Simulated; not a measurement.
Input and command of a calculation (plane waves; scalar-relativistic PAW potentials unless the input names others):

```yaml
crystal:
  lattice:
    - [4.4676279205, 0.0, 0.0]
    - [0.0, 4.4676279205, 0.0]
    - [0.0, 0.0, 4.4676279205]
  atoms:
    - { symbol: Al, position: [0.0, 0.0, 0.0] }
    - { symbol: Ga, position: [0.4971624783, 0.5, 0.0] }
    - { symbol: Ga, position: [0.5028375217, 0.0, 0.4971624783] }
    - { symbol: Ga, position: [0.0, 0.5, 0.5028375217] }
    - { symbol: "N", position: [0.7436085203, 0.7778757224, 0.2563914797] }
    - { symbol: "N", position: [0.7664533217, 0.244969079, 0.7436085203] }
    - { symbol: "N", position: [0.2335466783, 0.7321861196, 0.7664533217] }
    - { symbol: "N", position: [0.2563914797, 0.244969079, 0.2335466783] }
basis:
  ecutwfc: 420
  ecutrho_ratio: 0
kpoints:
  mp_grid: { grid: [6, 6, 6] }
hamiltonian:
  xc: pbesol
scf:
  occupations: { method: gaussian, width: 0.05 }
  max_iter: 80
output:
  forces: true
  eigenvalues: true
  stress: true
```

```bash
dft run input.yaml --threads 2 --pin off --max-ram 5120MiB --backend cpu --events-out ev --progress --plain --runs-dir out
```

What is wrong with this input?

The program refuses it, because of a density cutoff too low for products of the waves, which reach up to 4 times the waves' cutoff (basis.ecutrho_ratio: not typed → 0). Without that key it is accepted.

Abridged log:
```
Error: invalid value for `basis.ecutrho_ratio`: must be in [1, 1024]; got 0
```